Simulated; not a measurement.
**Hf: stiffness from a series of strains**

```xyz
1
Lattice="0.0000 2.2200 2.2200 2.2200 0.0000 2.2200 2.2200 2.2200 0.0000" Properties=species:S:1:pos:R:3 pbc="T T T"
Hf    0.0000    0.0000    0.0000
```

The cell is COD entry 1534929, as deposited and not checked against the literature; nothing was relaxed.

Spin–orbit coupling is left out, though it moves levels of the heavy atoms by tenths of an eV or more.

Method: DFT, PBE, all-electron LAPW, scalar-relativistic.

Sampling and basis: a Γ-centred 13×13×13 k mesh, Fermi–Dirac smearing of 0.03 eV, basis error target 1 meV/atom, no spin polarisation.

The strain is applied along the Cartesian axes of the cell as listed (the other components stay zero). Fractional coordinates are held (clamped ions).

σ is the change of stress from the unstrained cell, whose pressure is 3.28 GPa (positive in compression); in σ tension is positive, so slopes are stress–strain coefficients at that pressure. In a metal the k mesh adds noise.

Only quantities that a quadratic follows smoothly over the whole series are listed; rougher ones are left out.

```tsv
εxx = εyy	σzz (GPa)	σxx (GPa)
-0.0300	-6.63	-8.24
-0.0200	-4.30	-5.30
0.0000	0.00	0.00
0.0100	2.11	2.29
0.0200	3.96	4.48
0.0300	5.49	6.57
```

Q: Fit the series and read off the stiffness at zero strain.

A: Least-squares fits y = p0 + p1 x + p2 x² to the rows give σzz (GPa): p1 = 204, p2 = -710; σxx (GPa): p1 = 246, p2 = -890. So 2 C12 = 204 GPa and C11 + C12 = 246 GPa.

Q: One run, at εxx = εyy = -0.0100, is withheld. Predict its row.

A: The fits give -2.02, -2.59; the run gave -2.15, -2.52.

Run times: 7 timed runs behind this needed 10 to 15 s of wall time each (median 14 s), on one thread of Intel Xeon 6975P-C (Granite Rapids) or Intel Xeon Platinum 8488C (Sapphire Rapids), where recorded. Launch command of the longest: `dft run input.yaml --threads 1 --pin off --max-ram 3072MiB --backend cpu --events-out ev --progress --plain --runs-dir out`. Some hosts were shared with other jobs. The program was a development build.
